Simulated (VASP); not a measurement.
Set up this calculation in VASP 6.6.1, as the native input.

```
Task                   : single point
Functional             : PBEsol
Potentials or basis    : VASP PAW PBE potentials, release 64 (Ti_sv, Pd)
Cutoff                 : 520 eV
k mesh                 : 14 × 14 × 14
Occupations            : fermi-dirac, width 0.1 eV
Spin                   : no spin polarisation
Dipole correction      : no
Further INCAR settings : ALGO = Fast; EDIFF = 1e-06; NBANDS = 24
```

The structure of Ti2Pd lies in POSCAR:

```
Ti2Pd
1.0
   -1.5427383954      1.5427383954      4.9034924010
    1.5427383954     -1.5427383954      4.9034924010
    1.5427383954      1.5427383954     -4.9034924010
Ti Pd
2 1
Direct
    0.3357766120      0.3357766120      0.0000000000
    0.6642233880      0.6642233880      0.0000000000
    0.0000000000      0.0000000000      0.0000000000
```

The input as run:

INCAR

```
PREC = Accurate
ENCUT = 520
EDIFF = 1E-6
ISMEAR = -1
SIGMA = 0.1
LREAL = F
LASPH = T
NELM = 100
ALGO = Fast
ISIF = 2
LWAVE = F
LCHARG = T
GGA = PS
LELF = T
LVHAR = T
NBANDS = 24
```

KPOINTS

```
regular mesh
0
Gamma
  14 14 14
```

Potentials or basis: VASP PAW PBE potentials, release 64 (Ti_sv, Pd).

Run with:

```bash
$ cat potpaw_PBE.64/Ti_sv/POTCAR potpaw_PBE.64/Pd/POTCAR > POTCAR
$ mpirun -np 1 vasp_std > vasp.out
```

It gave:

| Item | Value |
| --- | --- |
| Pressure | -0.2 GPa |
| Band gap on the k mesh | none (metal or under the smearing width) |

Caveat: the PAW data sets were made with another functional, which shifts forces and pressure a little.

Wall time 25 min on 1 thread of Intel(R) Xeon(R) Platinum 8559C (Emerald Rapids), on a shared host, peak memory 0.46 GiB.
